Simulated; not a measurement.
ScB2 under changes of volume

One of the cells (10.083 Å³/atom); the others are scaled copies at fixed shape and fractional positions:

```xyz
3
Lattice="3.1500 0.0000 0.0000 -1.5750 2.7280 0.0000 0.0000 0.0000 3.5200" Properties=species:S:1:pos:R:3 pbc="T T T"
Sc    0.0000    0.0000    0.0000
B     1.5750    0.9093    1.7600
B     0.0000    1.8187    1.7600
```

```yaml
Program: an electronic-structure code
Functional: PBEsol
Potentials_or_basis: built-in PAW
Cutoff: "420 eV (not typed: the program's choice for these potentials)"
k_mesh: 10 × 10 × 8
Occupations: fermi-dirac, width 0.05 eV
Spin: no spin polarisation
```

```csv
volume (Å³/atom),energy over the lowest point (meV/atom),pressure (GPa)
9.478,?,?
9.679,1.33,3.2
9.881,0.00,-1.0
10.083,3.74,-4.9
10.284,12.11,-8.3
10.486,24.62,-11.5
10.688,40.95,-14.4
```

Problem. What does the run at 9.478 Å³/atom give?

Solution. Energy over the lowest point 8.24 meV/atom; pressure 7.9 GPa.

Worked out: A Birch-Murnaghan fit of order 3 (a polynomial in V^(-2/3)) to the other rows has its minimum at 9.83 Å³/atom with B0 = V·E''(V) = 202 GPa and B' = 3.9 at fixed shape and positions, which overstates the stiffness. It gives 8.28 meV/atom at 9.478 Å³/atom, against the run's 8.24, and -dE/dV = 7.9 GPa, against 7.9.

Energies are extrapolated to zero smearing.

Caveats: the PAW data sets come from PBE, with cores solved anew for the run's functional, which leaves a small shift of forces and pressure.

Time and hardware: 7 timed runs behind this (PBEsol single point; inputs of 3 atoms) took 0.78 to 1 s of wall time each (median 0.79 s), on 2 threads of Arm Neoverse V2. Launch command: `dft run input.yaml --threads 2 --pin off --max-ram 5632MiB --backend cpu --events-out ev --progress --plain --runs-dir out`. The hosts were shared, and the program was a development build.
